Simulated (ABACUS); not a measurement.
**VS2: equation of state with PBE**

Crystal: VS2.

```
CELL_PARAMETERS angstrom
3.26967 0.00000 0.00000
-1.63483 2.83161 0.00000
0.00000 0.00000 5.93307
ATOMIC_POSITIONS crystal
V 0.00000 0.00000 0.00000
S 0.33333 0.66667 0.23938
S 0.66667 0.33333 0.76062
```

The cell is a database's computed one.

* Program: ABACUS 3.10.1
* Task: equation of state
* Functional: PBE
* Potentials or basis: PseudoDojo NC SR 0.4.1 PBE standard
* Cutoff: 1143 eV
* Density cutoff: 4572 eV
* Basis: plane waves
* k mesh: 9 × 9 × 5
* Occupations: fermi-dirac, width 0.05 eV
* Spin: collinear spin, ferromagnetic start
* Starting moments: [2.0, 0.0, 0.0] μB
* Radial cutoff of the potentials (pseudo_rcut): 10 bohr
* SCF threshold on the density: 1e-08
* Max SCF steps: 100
* Eigensolver: dav
* Mixing: broyden
* Mixing share: 0.4
* Symmetry key: 1

* Equilibrium volume: 18.23 Å³/atom
* Bulk modulus at fixed shape and positions: 95 GPa
* Pressure derivative of the bulk modulus: 5.1 (rough: it moves with the points fitted)

Energy against volume, from the lowest point:
```csv
volume (Å³/atom),energy (meV/atom)
17.212,18.73
17.578,7.35
17.944,1.27
18.310,0.00
18.677,3.02
19.043,9.78
19.409,19.75
```

All runs of the series together: 5.9 min on 4 threads of Intel(R) Xeon(R) Platinum 8488C (Sapphire Rapids) (shared host).

Caveat: the cell was scaled at fixed shape and fractional positions, which overstates the stiffness of a crystal with free parameters, most of all of layers and chains; this functional lacks dispersion, which binds the layers, so the pressure and a relaxed spacing across them are unreliable.
